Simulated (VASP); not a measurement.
Write the native input for VASP 6.6.1 that does the following.

```
Task                   : single point
Functional             : PBE
Dispersion             : D3(BJ)
Potentials or basis    : VASP PAW PBE potentials, release 64 (H, Cl)
Cutoff                 : 520 eV
k mesh                 : 16 × 16 × 16
Occupations            : gaussian, width 0.15 eV
Spin                   : no spin polarisation
Dipole correction      : no
Further INCAR settings : ALGO = Fast; EDIFF = 1e-06; NBANDS = 11
```

The structure of HCl lies in POSCAR:

```
HCl
1.0
    0.0000000000      2.7375000000      2.7375000000
    2.7375000000      0.0000000000      2.7375000000
    2.7375000000      2.7375000000      0.0000000000
H Cl
1 1
Direct
    0.0114155251      0.0114155251     -0.0114155251
    0.5000000000      0.5000000000      0.5000000000
```

The cell isn't the ideal one: all H atoms moved +0.062 Å, as atom 1 along Cartesian [0 0 1].

One way to write it, as run:

INCAR

```
  PREC = Accurate
  ENCUT = 520
  EDIFF = 1E-6
  ISMEAR = 0
  SIGMA = 0.15
  LREAL = F
  LASPH = T
  NELM = 100
  ALGO = Fast
  ISIF = 2
  LWAVE = F
  LCHARG = F
  GGA = PE
  IVDW = 12
  NBANDS = 11
```

KPOINTS

```
Automatic mesh
0
Gamma
  16 16 16
```

Potentials or basis: VASP PAW PBE potentials, release 64 (H, Cl).

Run with:

```sh
$ cat potpaw_PBE.64/H/POTCAR potpaw_PBE.64/Cl/POTCAR > POTCAR
$ mpirun -np 1 vasp_std > vasp.out
```

It gave:

- Pressure: -9.8 GPa
- Largest force: 0.234 eV/Å
- Band gap on the k mesh: none (metal or under the smearing width)
- Dispersion energy per atom: -0.102 eV

Caveat: pairwise dispersion overbinds metals, which lowers pressure and volume.

It took 71 s on 1 thread of Intel(R) Xeon(R) 6975P-C (Granite Rapids) (shared host), peak memory 0.27 GiB.
